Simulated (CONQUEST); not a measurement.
HgSe:

```xyz
4
Lattice="4.2978 0.0000 0.0000 0.0000 4.2978 0.0000 0.0000 0.0000 6.0780" Properties=species:S:1:pos:R:3 pbc="T T T"
Hg    0.0000    0.0000    0.0000
Hg    2.1489    2.1489    3.0390
Se    0.0000    2.1489    1.5195
Se    2.1489    0.0000    4.5585
```

- Program: CONQUEST 1.3
- Task: single point
- Functional: PBE
- Potentials or basis: PseudoDojo NC PBE, DZ, grid cutoff 120 Ha
- k mesh: 6 × 6 × 5
- Occupations: fermi-dirac, width 0.05 eV
- Spin: no spin polarisation

On this cell: pressure 7.8 GPa; largest force zero by symmetry; band gap on the k mesh none (metal or under the smearing width).

The same run follows on a disturbed copy (atoms moved at random, drawn with an rms of 0.05 Å):

```
Hg Se
1.0
     4.29780    0.00000    0.00000
     0.00000    4.29780    0.00000
     0.00000    0.00000    6.07800
Hg Se
2 2
Direct
  0.00944 0.00677 0.99851
  0.50944 0.50677 0.49851
  0.00518 0.50981 0.24465
  0.50518 0.00981 0.74465
```

What does the disturbed cell give?

The energy (extrapolated to zero smearing) moves by +2.4 meV/atom; pressure 7.8 GPa; largest force 0.196 eV/Å; band gap on the k mesh none (metal or under the smearing width).

Forces on the atoms (eV/Å):
```
Hg  -0.096  0.080 -0.137
Hg  -0.096  0.080 -0.137
Se   0.082 -0.082  0.158
Se   0.082 -0.082  0.158
```

The forces don't sum to zero, so they hold noise of the program's grid.

Caveats: the atomic basis is small; the basis of atomic orbitals isn't converged, which shifts pressures, moduli and gaps; the box holds several primitive cells, so bands are folded and the points are those of the box's own zone (some runs).

Time and hardware: of two timed runs behind this (PBE single point), the shorter needed 25 s of wall time and the longer 26 s, on one thread of Intel Xeon Platinum 8559C (Emerald Rapids). Launch command: `Conquest`. The hosts were shared with other jobs, which can slow a run.
